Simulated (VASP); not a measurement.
# IrO2 (P1) in VASP: further runs

Runs on IrO2. Level: PBE. Tasks: single point.

All numbers are computed with VASP 6.6.1; they aren't measurements. Logs are shortened: lines on timing, memory, paths and dates and some standing lists are left out, and cuts for length are marked.

## 1. The crystal as given

The typed cell holds 6 atoms: a = 4.482 Å, b = 4.482 Å, c = 3.134 Å, α = 90.00°, β = 90.00°, γ = 90.00°.

## 2. Single point, PBE

The input, INCAR:

```
ALGO     = Normal         # electronic algorithm
EDIFF    = 1E-7           # SCF threshold, eV
ENCUT    = 520            # plane-wave cutoff, eV
GGA      = PE             # functional
ISIF     = 2              # what is computed and relaxed
ISMEAR   = 1              # smearing method
LASPH    = T              # aspherical terms in the spheres
LCHARG   = T              # write CHGCAR
LELF     = T              # ELF
LREAL    = F              # projectors in reciprocal space
LVHAR    = T            
LWAVE    = F              # write WAVECAR
NBANDS   = 30             # bands
NELM     = 60             # most SCF steps
PREC     = Accurate       # precision mode
SIGMA    = 0.15           # smearing width, eV
```

The input, KPOINTS:

```
k-points
0
Gamma
  3 3 5
```

The input, POSCAR:

```
IrO2
1.0
    4.4820450000      0.0000000000      0.0000000000
    0.0000000000      4.4820450000      0.0000000000
    0.0000000000      0.0000000000      3.1341440000
Ir O
2 4
Direct
    0.0030738201      0.0087417685     -0.0043581278
    0.5004151007      0.4913018499      0.5078643483
    0.3145102291      0.2855859323      0.0335877994
    0.1953135232      0.8154819954      0.5186746365
    0.6815141303      0.6887092834     -0.0085276873
    0.7947195979      0.1838645083      0.4833192093
```

Potentials or basis: VASP PAW PBE potentials, release 64 (Ir, O).

Started as:

```
$ cat potpaw_PBE.64/Ir/POTCAR potpaw_PBE.64/O/POTCAR > POTCAR
$ mpirun -np 1 vasp_std > vasp.out
```

OUTCAR:

```text
EDIFF = 1E-7
   ENCUT = 520
   GGA = PE
   ISIF = 2
   ISMEAR = 1
   LASPH = T
   LREAL = F
   NELM = 60
   PREC = Accurate

 ion  position               nearest neighbor table
   1  0.003  0.009  0.996-   3 1.87   4 1.93   6 1.96   6 2.02   5 2.03   4 2.04
   2  0.500  0.491  0.508-   6 1.91   5 1.93   3 1.94   4 2.00   5 2.02   3 2.06
   3  0.315  0.286  0.034-   1 1.87   2 1.94   2 2.06
   4  0.195  0.815  0.519-   1 1.93   2 2.00   1 2.04
   5  0.682  0.689  0.991-   2 1.93   2 2.02   1 2.03
   6  0.795  0.184  0.483-   2 1.91   1 1.96   1 2.02

  LATTYP: Found a simple tetragonal cell.
 ALAT       =     4.4820450000
 C/A-ratio  =     0.6992665179

  Lattice vectors:

 A1 = (   4.4820450000,   0.0000000000,   0.0000000000)
 A2 = (   0.0000000000,   4.4820450000,   0.0000000000)
 A3 = (   0.0000000000,   0.0000000000,   3.1341440000)

Analysis of symmetry for initial positions (statically):
=====================================================================
 Subroutine PRICEL returns:
 Original cell was already a primitive cell.

 Routine SETGRP: Setting up the symmetry group for a
 simple tetragonal supercell.

 Subroutine GETGRP returns: Found  1 space group operations
 (whereof  1 operations were pure point group operations)
 out of a pool of 16 trial point group operations.

The static configuration has the point symmetry C_1 .

Analysis of symmetry for dynamics (positions and initial velocities):
=====================================================================
 Subroutine PRICEL returns:
 Original cell was already a primitive cell.

 Routine SETGRP: Setting up the symmetry group for a
 simple tetragonal supercell.

 Subroutine GETGRP returns: Found  1 space group operations
 (whereof  1 operations were pure point group operations)
 out of a pool of 16 trial point group operations.

The dynamic configuration has the point symmetry C_1 .

 Subroutine INISYM returns: Found  1 space group operations
 (whereof  1 operations are pure point group operations),
 and found     1 'primitive' translations

----------------------------------------------------------------------------------------

                                     Primitive cell

  volume of cell :      62.9610

  direct lattice vectors                    reciprocal lattice vectors
     4.482045000  0.000000000  0.000000000     0.223112441  0.000000000  0.000000000
     0.000000000  4.482045000  0.000000000     0.000000000  0.223112441  0.000000000
     0.000000000  0.000000000  3.134144000     0.000000000  0.000000000  0.319066386

  length of vectors
     4.482045000  4.482045000  3.134144000     0.223112441  0.223112441  0.319066386

  position of ions in fractional coordinates (direct lattice)
     0.003073820  0.008741769  0.995641872
     0.500415101  0.491301850  0.507864348
     0.314510229  0.285585932  0.033587799
     0.195313523  0.815481995  0.518674637
     0.681514130  0.688709283  0.991472313
     0.794719598  0.183864508  0.483319209

  ion indices of the primitive-cell ions
   primitive index   ion index
                 1           1
                 2           2
                 3           3
                 4           4
                 5           5
                 6           6

----------------------------------------------------------------------------------------

 KPOINTS: k-points

Automatic generation of k-mesh.
 Grid dimensions read from file:
 generate k-points for:    3    3    5

 Generating k-lattice:

  Cartesian coordinates                     Fractional coordinates (reciprocal lattice)
     0.074370814  0.000000000  0.000000000     0.333333333  0.000000000  0.000000000
     0.000000000  0.074370814  0.000000000     0.000000000  0.333333333  0.000000000
     0.000000000  0.000000000  0.063813277     0.000000000  0.000000000  0.200000000

  Length of vectors
     0.074370814  0.074370814  0.063813277

  Shift w.r.t. Gamma in fractional coordinates (k-lattice)
     0.000000000  0.000000000  0.000000000

 Subroutine IBZKPT returns following result:
 ===========================================

 Found     23 irreducible k-points:

 Following reciprocal coordinates:
            Coordinates               Weight
  0.000000  0.000000  0.000000      1.000000
  0.333333  0.000000  0.000000      2.000000
  0.000000  0.333333  0.000000      2.000000
  0.333333  0.333333  0.000000      2.000000
 -0.333333  0.333333  0.000000      2.000000
  0.000000  0.000000  0.200000      2.000000
[... 15 lines left out ...]
 -0.333333 -0.333333  0.400000      2.000000
  0.333333 -0.333333  0.400000      2.000000
   k-points           NKPTS =     23   k-points in BZ     NKDIM =     23   number of bands    NBANDS=     30
   number of dos      NEDOS =    301   number of ions     NIONS =      6
   total plane-waves  NPLWV =  31104
   dimension x,y,z NGX =    36 NGY =   36 NGZ =   24
   dimension x,y,z NGXF=    72 NGYF=   72 NGZF=   48
   ions per type =               2   4
   NGX,Y,Z   is equivalent  to a cutoff of  13.35, 13.35, 12.73 a.u.
   NGXF,Y,Z  is equivalent  to a cutoff of  26.71, 26.71, 25.46 a.u.
 SYSTEM =  unknown system
   PREC   = accura    normal or accurate (medium, high low for compatibility)
   ISTART =      0    job   : 0-new  1-cont  2-samecut
   ICHARG =      2    charge: 1-file 2-atom 10-const
   ISPIN  =      1    spin polarized calculation?
   LNONCOLLINEAR =      F non collinear calculations
   LSORBIT =      F    spin-orbit coupling
   LASPH  =      T    aspherical Exc in radial PAW
   ENCUT  =  520.0 eV  38.22 Ry    6.18 a.u.   8.33  8.33  5.83*2*pi/ulx,y,z
   NELM   =     60;   NELMIN=  2; NELMDL= -5     # of ELM steps
   EDIFF  = 0.1E-06   stopping-criterion for ELM
   LREAL  =      F    real-space projection
   EDIFFG = 0.1E-05   stopping-criterion for IOM
   NSW    =      0    number of steps for IOM
   IBRION =     -1    ionic relax: 0-MD 1-quasi-New 2-CG
   NFREE  =      0    steps in history (QN), initial steepest desc. (CG)
   ISIF   =      2    stress and relaxation
   ISYM   =      2    0-nonsym 1-usesym 2-fastsym
   POTIM  = 0.5000    time-step for ionic-motion
   TEBEG  =    0.0;   TEEND  =   0.0 temperature during run
   PSTRESS=    0.0 pullay stress
   NELECT =      42.0000    total number of electrons
   NUPDOWN=      -1.0000    fix difference up-down
   EMIN   =  10.00;   EMAX   =-10.00  energy-range for DOS
   EFERMI =   0.00;   METHOD = LEGACY
   ISMEAR =     1;   SIGMA  =   0.15  broadening in eV -4-tet -1-fermi 0-gaus
   EFERMI_NEDOS =   21; number of points for ismear=-14 and -15
   IALGO  =     38    algorithm
   IMIX   =      4    mixing-type and parameters
     AMIX     =   0.40;   BMIX     =  1.00
     AMIX_MAG =   1.60;   BMIX_MAG =  1.00
  volume/ion in A,a.u.               =      10.49        70.81
  Fermi-wavevector in a.u.,A,eV,Ry     =   1.430433  2.703126 27.839399  2.046138
  Thomas-Fermi vector in A             =   2.550279
   LORBIT       =      0    0 simple, 1 ext, 2 COOP (PROOUT), +10 PAW based schemes
   GGA     = PE    functional components
   LHFCALC =     F    Hartree Fock is set to
   AEXX    =    0.0000 exact exchange contribution
   IVDW    =     0    specifies the selected vdW correction
   LEPSILON=     F    determine dielectric tensor
   LRPA    =     F    only Hartree local field effects (RPA)
 non-spin polarized calculation
 Methfessel and Paxton  Order N= 1 SIGMA  =   0.15
  energy-cutoff  :      520.00
  volume of cell :       62.96
 maximum number of plane-waves:      1724
 NGX is ok and might be reduce to    36
   NGX = 17   NGY = 17   NGZ = 11

 number of electron      42.0000001 magnetization

 Free energy of the ion-electron system (eV)
  ---------------------------------------------------
  ext. energy  EPLUGINS =         0.00000000
  ---------------------------------------------------
  free energy    TOTEN  =       -41.77773221 eV

  energy without entropy =      -41.77983675  energy(sigma->0) =      -41.77843372

 E-fermi :   6.5813     XC(G=0): -12.0954

 val. band max:        6.5624822605   @ k =   0.0000   0.3333   0.2000
 cond. band min:       6.6264538844   @ k =   0.0000   0.0000   0.4000
 fundamental gap:      0.0639716239
 Fermi energy:         6.5813199875

 k-point     1 :       0.0000    0.0000    0.0000
  band No.  band energies     occupation
      1     -15.0065      2.00000
      2     -13.7712      2.00000
      3     -12.6155      2.00000
      4     -12.5869      2.00000
      5      -3.5849      2.00000
      6      -3.3842      2.00000
[... 22 lines left out ...]
     29      15.0618      0.00000
     30      18.5960      0.00000

 k-point     2 :       0.3333    0.0000    0.0000
  band No.  band energies     occupation
      1     -14.5928      2.00000
      2     -13.8384      2.00000
      3     -12.9741      2.00000
      4     -12.8342      2.00000
      5      -2.6531      2.00000
      6      -2.5886      2.00000
[... 22 lines left out ...]
     29      15.6766      0.00000
     30      17.5814      0.00000

 k-point     3 :       0.0000    0.3333    0.0000
  band No.  band energies     occupation
      1     -14.6057      2.00000
      2     -13.7993      2.00000
      3     -13.0688      2.00000
      4     -12.7654      2.00000
      5      -2.6437      2.00000
      6      -2.6069      2.00000
[... 22 lines left out ...]
     29      15.6981      0.00000
     30      17.6041      0.00000

 k-point     4 :       0.3333    0.3333    0.0000
  band No.  band energies     occupation
      1     -14.4414      2.00000
      2     -14.0637      2.00000
      3     -12.9876      2.00000
      4     -12.6811      2.00000
      5      -3.4650      2.00000
      6      -2.6350      2.00000
[... 583 lines left out ...]
     29      16.7484      0.00000
     30      17.0078      0.00000

 k-point    22 :      -0.3333   -0.3333    0.4000
  band No.  band energies     occupation
      1     -13.7622      2.00000
      2     -13.5535      2.00000
      3     -13.1435      2.00000
      4     -13.0364      2.00000
      5      -2.1749      2.00000
      6      -2.0370      2.00000
[... 22 lines left out ...]
     29      16.7503      0.00000
     30      17.0447      0.00000

 k-point    23 :       0.3333   -0.3333    0.4000
  band No.  band energies     occupation
      1     -13.7439      2.00000
      2     -13.5830      2.00000
      3     -13.1244      2.00000
      4     -13.0443      2.00000
      5      -2.2370      2.00000
      6      -2.0156      2.00000
[... 22 lines left out ...]
     29      16.6719      0.00000
     30      17.0513      0.00000

------------------------ aborting loop because EDIFF is reached ----------------------------------------

  FORCE on cell =-STRESS in cart. coord.  units (eV):
  Direction    XX          YY          ZZ          XY          YZ          ZX
  --------------------------------------------------------------------------------------
  -------------------------------------------------------------------------------------
  Total        6.0375351      5.4955166      7.3338677      0.4518716      3.2873008      0.3834677
  in kB      153.6380835    139.8452549    186.6260572     11.4988463     83.6524472      9.7581604
  external PRESSURE =     160.0364652 kB  Pullay stress =       0.0000000 kB

 VOLUME and BASIS-vectors are now :
 -----------------------------------------------------------------------------
  energy-cutoff  :      520.00
  volume of cell :       62.96
      direct lattice vectors                 reciprocal lattice vectors
     4.482045000  0.000000000  0.000000000     0.223112441  0.000000000  0.000000000
     0.000000000  4.482045000  0.000000000     0.000000000  0.223112441  0.000000000
     0.000000000  0.000000000  3.134144000     0.000000000  0.000000000  0.319066386

 POSITION                                       TOTAL-FORCE (eV/Angst)
 -----------------------------------------------------------------------------------
      0.01378      0.03918      3.12048        -1.939753     -2.314755      0.970555
      2.24288      2.20204      1.59172        -1.174769      0.710793      0.478231
      1.40965      1.28001      0.10527         0.845478      1.709010     -1.957987
      0.87540      3.65503      1.62560         0.225898     -0.685509     -1.255871
      3.05458      3.08683      3.10742         1.055791      0.737572      0.725665
      3.56197      0.82409      1.51479         0.987355     -0.157112      1.039407
 -----------------------------------------------------------------------------------
    total drift:                               -0.000118     -0.000179     -0.000008

  FREE ENERGIE OF THE ION-ELECTRON SYSTEM (eV)
  ---------------------------------------------------
  free  energy   TOTEN  =       -41.7777322062 eV

  energy  without entropy=      -41.7798367464  energy(sigma->0) =      -41.77843372
```

It took 30 s on 1 thread of Intel Xeon Platinum 8488C (Sapphire Rapids), shared host; peak memory 0.19 GiB.

What came out:

```
Free energy            : -41.7777 eV
Pressure               : 16.0 GPa
Largest force          : 3.172 eV/Å
Band gap on the k mesh : none (metal or under the smearing width)
```

Forces on the atoms (eV/Å):
```
Ir  -1.940 -2.315  0.971
Ir  -1.175  0.711  0.478
O    0.845  1.709 -1.958
O    0.226 -0.686 -1.256
O    1.056  0.738  0.726
O    0.987 -0.157  1.039
```

Stress tensor (GPa, compression positive):
```
15.36  1.15  0.98
 1.15 13.98  8.37
 0.98  8.37 18.66
```

Caveat: the k mesh is coarse (spacing up to 0.47 Å⁻¹), so the values aren't converged; so large a pressure means that the cell lies far from this level's equilibrium, or that cutoff or potentials fall short; forces of over 1 eV/Å show positions far from the minimum, so gaps and moduli don't describe the material at rest.

## 3. Single point, PBE

The input, INCAR:

```
  PREC = Accurate
  ENCUT = 520
  EDIFF = 1E-6
  ISMEAR = 1
  SIGMA = 0.15
  LREAL = False
  LASPH = True
  NELM = 80
  ALGO = Normal
  ISIF = 2
  LWAVE = False
  LCHARG = False
  GGA = PE
  NBANDS = 30
```

The input, KPOINTS:

```
regular mesh
0
Gamma
  3 3 5
```

The input, POSCAR:

```
IrO2
1.0
    4.4820450000      0.0000000000      0.0000000000
    0.0000000000      4.4820450000      0.0000000000
    0.0000000000      0.0000000000      3.1341440000
Ir O
2 4
Direct
    0.0075340609      0.0138039667     -0.0026064533
    0.5043217995      0.4891218183      0.5190243333
    0.3240583261      0.2994124334     -0.0126803363
    0.1903673435      0.8103827605      0.4702853475
    0.7068777757      0.7014693070      0.0057435140
    0.8068955131      0.1810323190      0.5157969768
```

Potentials or basis: VASP PAW PBE potentials, release 64 (Ir, O).

Started as:

```
$ cat potpaw_PBE.64/Ir/POTCAR potpaw_PBE.64/O/POTCAR > POTCAR
$ mpirun -np 1 vasp_std > vasp.out
```

It took 26 s on 1 thread of Intel Xeon Platinum 8488C (Sapphire Rapids), shared host; peak memory 0.19 GiB.

Results (log left out):

```yaml
Free_energy: -41.6568 eV
Pressure: 16.5 GPa
Largest_force: 4.735 eV/Å
Band_gap_on_the_k_mesh: none (metal or under the smearing width)
```

Forces on the atoms (eV/Å):
```
Ir  -0.076 -2.082 -0.893
Ir   1.290  2.975 -3.450
O   -0.668 -0.112  2.312
O    0.863 -0.486  2.302
O   -1.269 -1.345  0.630
O   -0.140  1.049 -0.902
```

Stress tensor (GPa, compression positive):
```
15.02  1.37  2.38
 1.37 13.32 -7.95
 2.38 -7.95 21.18
```

Levels at points of the mesh, in eV from the Fermi level:
| k point | band 18 | band 19 | band 20 | band 21 | band 22 | band 23 | band 24 | band 25 |
| --- | --- | --- | --- | --- | --- | --- | --- | --- |
| (0.00, 0.00, 0.00) | -2.59 | -2.31 | -2.25 | -2.16 | 0.66 | 1.13 | 3.71 | 4.03 |

Caveat: the k mesh is coarse (spacing up to 0.47 Å⁻¹), so the values aren't converged; so large a pressure means that the cell lies far from this level's equilibrium, or that cutoff or potentials fall short; forces of over 1 eV/Å show positions far from the minimum, so gaps and moduli don't describe the material at rest.

## 4. Single point, PBE

The input, INCAR:

```
SYSTEM = IrO2
ALGO = Normal
EDIFF = 1E-6
ENCUT = 520
GGA = PE
ISIF = 2
ISMEAR = 1
LASPH = .True.
LCHARG = .False.
LREAL = .False.
LWAVE = .False.
NBANDS = 30
NELM = 100
PREC = Accurate
SIGMA = 0.15
```

The input, KPOINTS:

```
k-points
0
Gamma
  3 3 5
  0 0 0
```

The input, POSCAR:

```
IrO2
1.0
    4.4820450000      0.0000000000      0.0000000000
    0.0000000000      4.4820450000      0.0000000000
    0.0000000000      0.0000000000      3.1341440000
Ir O
2 4
Direct
    0.0150246149      0.0129554701     -0.0062884794
    0.5190409735      0.4928315088      0.5082848778
    0.3182823912      0.3162206091      0.0177209471
    0.1934460720      0.7875657206      0.5445129515
    0.7048289341      0.6863587938      0.0313530584
    0.8462507628      0.2341444586      0.5120482658
```

Started as:

```
$ cat potpaw_PBE.64/Ir/POTCAR potpaw_PBE.64/O/POTCAR > POTCAR
$ mpirun -np 1 vasp_std > vasp.out
```

It took 26 s on 1 thread of Intel Xeon Platinum 8488C (Sapphire Rapids), shared host; peak memory 0.19 GiB.

It converged, with:

```
Free energy            : -41.4538 eV
Pressure               : 16.8 GPa
Largest force          : 4.701 eV/Å
Band gap on the k mesh : none (metal or under the smearing width)
```

Forces on the atoms (eV/Å):
```
Ir  -0.416 -1.247  4.513
Ir  -1.646  1.859  3.165
O    0.696 -0.513 -1.077
O    0.098  0.661 -3.073
O    0.527  1.249 -2.121
O    0.740 -2.009 -1.407
```

Stress tensor (GPa, compression positive):
```
17.30 -2.73 -3.95
-2.73 13.93  0.76
-3.95  0.76 19.06
```

Levels at points of the mesh, in eV from the Fermi level:
| k point | band 18 | band 19 | band 20 | band 21 | band 22 | band 23 | band 24 | band 25 |
| --- | --- | --- | --- | --- | --- | --- | --- | --- |
| (0.00, 0.00, 0.00) | -2.40 | -2.25 | -2.08 | -1.93 | 0.70 | 1.16 | 3.60 | 4.11 |

Caveat: the k mesh is coarse (spacing up to 0.47 Å⁻¹), so the values aren't converged; so large a pressure means that the cell lies far from this level's equilibrium, or that cutoff or potentials fall short; forces of over 1 eV/Å show positions far from the minimum, so gaps and moduli don't describe the material at rest. The run has no spin-orbit coupling, so splittings on Ir are missing.
